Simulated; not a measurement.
# KAsH2O4: the band gap up the ladder of functionals

One table from this session's results is given with a row withheld; the runs are named, their logs left out.

The runs shown are made with an electronic-structure code. PAW datasets, plane waves. Computed at 0 K without zero-point motion; spin polarisation is off.

## The cell

The cell was relaxed beforehand with r2SCAN.

The symmetry is Fdd2 (No. 43, orthorhombic); a = 10.761 Å, b = 10.892 Å, c = 7.124 Å in the conventional setting, 13.05 Å³ an atom. Around K lie 8 O at 2.77–2.97 Å; around H lie 2 O at 1.03–1.51 Å; around As lie 4 O at 1.66–1.74 Å; around O lie 1 H at 1.03 Å; around O lie 1 H at 1.51 Å and 1 As at 1.66 Å.

Coordinates:

Space group Fdd2 (No. 43). a = 10.761 Å, b = 10.892 Å, c = 7.124 Å, α = 90.00°, β = 90.00°, γ = 90.00°
| atom | site | symmetry | x | y | z |
| --- | --- | --- | --- | --- | --- |
| K | 8a | ..2 | 0.0000 | 0.5000 | 0.4980 |
| H | 16b | 1 | 0.9384 | 0.2792 | 0.1267 |
| As | 8a | ..2 | 0.2500 | 0.2500 | 0.7676 |
| O | 16b | 1 | 0.3713 | 0.7120 | 0.1179 |
| O | 16b | 1 | 0.0384 | 0.3761 | 0.1406 |

The first run:

File input.yaml:

```yaml
crystal:
  lattice:
    - [0.0, 5.3804366596, 3.5617604957]
    - [5.4458488441, 0.0, 3.5617604957]
    - [5.4458488441, 5.3804366596, 0.0]
  atoms:
    - { symbol: K, position: [0.9979762141, 0.9979762141, 0.5020237859] }
    - { symbol: K, position: [0.7479762141, 0.7479762141, 0.2520237859] }
    - { symbol: H, position: [0.9090731834, 0.3442420331, 0.7140863643] }
    - { symbol: H, position: [0.3442420331, 0.9090731834, 0.0325984192] }
    - { symbol: H, position: [0.2174015808, 0.5359136357, 0.9057579669] }
    - { symbol: H, position: [0.5359136357, 0.2174015808, 0.3409268166] }
    - { symbol: As, position: [0.2676311532, 0.2676311532, 0.7323688468] }
    - { symbol: As, position: [0.5176311532, 0.5176311532, 0.9823688468] }
    - { symbol: O, position: [0.0346640097, 0.201183041, 0.7228255667] }
    - { symbol: O, position: [0.7261414496, 0.5550879161, 0.6970592143] }
    - { symbol: O, position: [0.201183041, 0.0346640097, 0.0413273826] }
    - { symbol: O, position: [0.5550879161, 0.7261414496, 0.0217114201] }
    - { symbol: O, position: [0.5529407857, 0.2282885799, 0.5238585504] }
    - { symbol: O, position: [0.2086726174, 0.5271744333, 0.048816959] }
    - { symbol: O, position: [0.2282885799, 0.5529407857, 0.6949120839] }
    - { symbol: O, position: [0.5271744333, 0.2086726174, 0.2153359903] }
kpoints:
  mp_grid: { grid: [6, 6, 6] }
  band_path:
    path:
      - [[0.0, 0.0, 0.0], [-0.5, 0.0, -0.5], [-0.5, 0.5, -1.042286407655e-16], [0.0, 0.5, 0.5], [0.0, 0.0, 0.0], [0.4664950805085, 0.4664950805085, 0.0]]
      - [[-0.4664950805085, 0.5335049194915, -1.042286407655e-16], [-0.5, 0.5, -1.042286407655e-16]]
      - [[-0.5, 0.0, -0.5], [-0.2526160217547, 0.2473839782453, -0.5]]
      - [[0.2526160217547, 0.7526160217547, 0.5], [0.0, 0.5, 0.5]]
      - [[0.0, 0.0, 0.0], [-2.170720413228e-17, 0.5, -5.211432038273e-17]]
    npoints: 10
hamiltonian:
  xc: pbe
scf:
  occupations: { method: fermi_dirac, width: 0.02 }
  n_extra_bands: 8
output:
  forces: true
  stress: true
  eigenvalues: true
  write_density: true
  write_potential: true
  elf: true
  volumetric_format: npy
```

Steps of the session up to this table: PBE bands along the symmetry lines; r2SCAN at the same geometry; Single point with HSE06; Single point with PBE+SOC; PBE0.

One of the session's tables, all rows but one given; the rest of the session is left out.

```
  level  gap (eV)
    PBE      4.27
 r2SCAN         ?
  HSE06      6.08
PBE+SOC      4.27
   PBE0      6.85
```

Q: Estimate the row for r2SCAN from the others.

The run gave: gap (eV): 4.85. In the column «gap (eV)» it lies between PBE+SOC (4.27) and HSE06 (6.08).

Meshes: PBE 6×6×6, r2SCAN 6×6×6, HSE06 4×4×4, PBE+SOC 6×6×6, PBE0 4×4×4

In words: PBE gives the least gap, 4.27 eV, and PBE0 the largest, 6.85 eV. PBE reaches 70 % of the HSE06 value, and r2SCAN 80 %. PBE0 lies 0.76 eV above HSE06, which differs from it by screening the long-range exchange.

To keep in mind: Warnings in the runs' records: stress scf threshold loose, stress exchange threshold loose.

Cost: 5 timed runs behind this (inputs of 16 atoms) needed 23 s to 3.1 min of wall time each (median 40 s), on one NVIDIA H100 GPU, with 2 threads of AMD EPYC 7R13 (Zen 3). Of these: PBE band structure, 23 s; r2SCAN single point, 25 s; PBE0 single point, 2.8 min; HSE06 single point, 3.1 min. The times give a sense of scale, and aren't a controlled comparison. The hosts were shared, and the program was a development build.
